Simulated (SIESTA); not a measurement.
CuO (Tenorite):

```
Cu O
1.0
     2.34185   -1.71130    0.00000
     2.34185    1.71130    0.00000
    -0.85003    0.00000    5.05787
Cu O
2 2
Direct
  0.50000 0.00000 0.50000
  0.00000 0.50000 0.00000
  0.41840 0.58160 0.75000
  0.58160 0.41840 0.25000
```

Base run:

| Quantity | Value |
| --- | --- |
| Program | SIESTA 5.4.2 |
| Functional | PBE |
| Potentials or basis | PseudoDojo 0.4 standard (PBE files) |
| Basis | TZDP (energy shift 0.01 Ry) |
| Grid cutoff | 800 Ry |
| Energy shift | 0.01 Ry |
| k mesh | 10 × 10 × 5 |
| Occupations | fermi-dirac, width 0.05 eV |
| Spin | no spin polarisation |

Its results: band gap on the k mesh none (metal or under the smearing width); pressure 4.7 GPa; largest force 0.129 eV/Å.

Q: The run is repeated on the same cell with these changes: basis from TZDP (energy shift 0.01 Ry) to DZ (energy shift 0.01 Ry). What comes out?

A: Band gap on the k mesh none (metal or under the smearing width); pressure -7.0 GPa; largest force 0.214 eV/Å.

Caveats: semicore shells carry a single zeta, which can move pressures by several GPa and volumes by a few percent; the basis of atomic orbitals isn't converged, which shifts pressures, moduli and gaps; the run has no spin polarisation; semilocal functionals often make such compounds metallic where correlation or magnetic order opens a gap, which also shifts bond lengths; the basis has no polarisation orbitals (some runs).

Of two timed runs behind this (PBE band structure; inputs of 4 atoms), the shorter took 13 s of wall time and the longer 65 s, on one thread of Intel Xeon 6975P-C (Granite Rapids) or Intel Xeon Platinum 8488C (Sapphire Rapids). Launch command of the longer: `siesta < CuO.fdf > CuO.out 2>&1`. The hosts were shared, so the times are rough.
